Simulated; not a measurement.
Here is a calculation.

The input input.yaml:

```yaml
crystal:
  lattice:
    - [3.158743, 0.0, 0.0]
    - [0.0, 3.158743, 0.0]
    - [0.0, 0.0, 4.459663]
  atoms:
    - { symbol: Zr, position: [0.0, 0.0, 0.0] }
    - { symbol: Ti, position: [0.5, 0.5, 0.5] }
    - { symbol: "N", position: [0.5, 0.5, 0.0] }
    - { symbol: "N", position: [0.0, 0.0, 0.5] }
kpoints:
  mp_grid: { grid: [8, 8, 6] }
  band_path:
    path:
      - [0.0, 0.0, 0.0]
      - [0.0, 0.5, 0.0]
      - [0.5, 0.5, 0.0]
      - [0.0, 0.0, 0.0]
      - [0.0, 0.0, 0.5]
      - [0.0, 0.5, 0.5]
      - [0.5, 0.5, 0.5]
      - [0.0, 0.0, 0.5]
    npoints: 6
scf:
  occupations: { method: fermi_dirac, width: 0.05 }
hamiltonian:
  xc: lda
  pseudopotentials: { kind: all_electron, lapw: { basis_error: 0.002 } }
output:
  forces: true
  stress: true
  eigenvalues: true
```

Potentials or basis: all-electron LAPW, scalar-relativistic.

Command:

```console
$ dft run input.yaml --threads 2 --pin off --max-ram 8192MiB --backend cpu --events-out ev --progress --plain --runs-dir out
```

(1) Estimate the band gap along the path.

(2) Estimate the pressure.

Answers

(1) none (metal or under the smearing width).

(2) -15.3 GPa.

Timing: the LDA band structure behind this (4 atoms in its input) took 20 s on 2 threads of Arm Neoverse V2, with a peak memory of 0.48 GiB. The host was shared with other jobs. The program was a development build.
